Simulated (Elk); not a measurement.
# Band structure of TiRu

```
CELL_PARAMETERS angstrom
3.06957 0.00000 0.00000
0.00000 3.06957 0.00000
0.00000 0.00000 3.06957
ATOMIC_POSITIONS crystal
Ti 0.00000 0.00000 0.00000
Ru 0.50000 0.50000 0.50000
```

Atoms are numbered in the order listed.

Conventional cell: a = 3.070 Å, b = 3.070 Å, c = 3.070 Å, α = 90.00°, β = 90.00°, γ = 90.00°. Ti (atom 1) is surrounded by 8 Ru at 2.66 Å. Ru (atom 2) is surrounded by 8 Ti at 2.66 Å.

The cell is the one relaxed in the Materials Project (mp-592), not relaxed further here; entries there can be hypothetical.

The calculation used DFT, PBE, all-electron APW+lo, Dirac cores, scalar-relativistic bands with second-variational spin-orbit coupling in Elk 11.2.3 with local patches.

Sampling and basis: a Γ-centred 9×9×9 k mesh, Fermi–Dirac smearing of 0.0816 eV, R·Kmax = 8 on the mean sphere radius, lmax = 10, no spin polarisation; no run of a second program bears this one out, and levels, gaps and moments can depend on Elk's basis and start; second-variational spin–orbit splittings of p shells run somewhat low.

Points in fractions of the reciprocal vectors of this cell: Γ (0, 0, 0), X (0, 0.5, 0), M (0.5, 0.5, 0), R (0.5, 0.5, 0.5). The path joins them by straight lines in the order Γ–X–M–Γ–R–X–R–M; legs that retrace an earlier one aren't tabulated. Energies are in eV from the Fermi level.

Problem. Metal or insulator at this level of theory?

Solution. No gap opens: metallic or semimetallic.

Problem. Tabulate bands 24 to 31, counted from the lowest band of the run, along the path.

Solution. 
| k (1/Å) | point | band 24 | band 25 | band 26 | band 27 | band 28 | band 29 | band 30 | band 31 |
| --- | --- | --- | --- | --- | --- | --- | --- | --- | --- |
| 0.00 | Γ | -1.52 | -1.52 | -1.52 | -1.35 | -1.35 | 1.54 | 1.54 | 1.54 |
| 0.34 |  | -1.60 | -1.52 | -1.52 | -1.26 | -1.26 | 1.05 | 1.05 | 1.72 |
| 0.68 |  | -1.74 | -1.62 | -1.62 | -0.82 | -0.82 | -0.09 | -0.09 | 1.16 |
| 1.02 | X | -1.78 | -1.64 | -1.64 | -0.87 | -0.87 | -0.50 | -0.50 | 0.66 |
| 1.28 |  | -1.98 | -1.65 | -1.65 | -1.27 | -1.27 | -0.16 | -0.16 | 0.70 |
| 1.54 |  | -2.35 | -2.17 | -2.17 | -0.83 | -0.83 | 0.75 | 0.75 | 0.88 |
| 1.79 |  | -2.81 | -0.79 | -0.79 | 0.43 | 0.43 | 0.85 | 0.85 | 1.62 |
| 2.05 | M | -3.00 | 0.52 | 0.52 | 0.96 | 0.96 | 1.21 | 1.21 | 1.41 |
| 2.41 |  | -2.53 | -1.33 | -1.33 | -0.52 | -0.52 | 1.02 | 1.02 | 1.52 |
| 2.77 |  | -2.31 | -1.91 | -1.91 | -1.30 | -1.30 | 0.88 | 0.88 | 1.16 |
| 3.13 |  | -1.74 | -1.60 | -1.60 | -1.12 | -1.12 | 1.26 | 1.26 | 1.56 |
| 3.49 | Γ | -1.52 | -1.52 | -1.52 | -1.35 | -1.35 | 1.54 | 1.54 | 1.54 |
| 3.85 |  | -1.73 | -1.66 | -1.66 | -1.11 | -1.11 | 1.41 | 1.41 | 1.44 |
| 4.20 |  | -2.33 | -2.32 | -2.32 | -1.78 | -1.78 | 1.43 | 1.43 | 1.47 |
| 4.56 |  | -2.74 | -2.47 | -2.47 | -2.39 | -2.39 | 1.39 | 1.39 | 1.43 |
| 4.91 |  | -1.79 | -1.65 | -1.65 | -1.65 | -1.65 | 0.88 | 0.88 | 0.92 |
| 5.27 | R | -1.54 | -1.34 | -1.34 | -1.34 | -1.34 | 0.61 | 0.61 | 0.61 |
| 5.56 |  | -1.83 | -1.72 | -1.72 | -1.14 | -1.14 | 0.70 | 0.70 | 0.86 |
| 5.85 |  | -2.45 | -2.41 | -2.41 | -0.86 | -0.86 | 0.94 | 0.94 | 1.12 |
| 6.14 |  | -2.88 | -2.28 | -2.28 | -1.00 | -1.00 | 1.04 | 1.04 | 1.05 |
| 6.42 |  | -2.30 | -1.43 | -1.43 | -1.37 | -1.37 | -0.08 | -0.08 | 0.81 |
| 6.71 | X | -1.78 | -1.64 | -1.64 | -0.87 | -0.87 | -0.50 | -0.50 | 0.66 |
| 8.16 | R | -1.54 | -1.34 | -1.34 | -1.34 | -1.34 | 0.61 | 0.61 | 0.61 |
| 8.50 |  | -2.56 | -1.02 | -1.02 | -0.89 | -0.89 | 0.58 | 0.58 | 0.91 |
| 8.84 |  | -3.12 | 0.16 | 0.16 | 0.31 | 0.31 | 0.54 | 0.54 | 1.00 |
| 9.19 | M | -3.00 | 0.52 | 0.52 | 0.96 | 0.96 | 1.21 | 1.21 | 1.41 |

Cost: the Elk run behind this (2 atoms in its input) needed 2.6 min (wall time) on one thread (processor not recorded). Command: `OMP_NUM_THREADS=1 elk`.
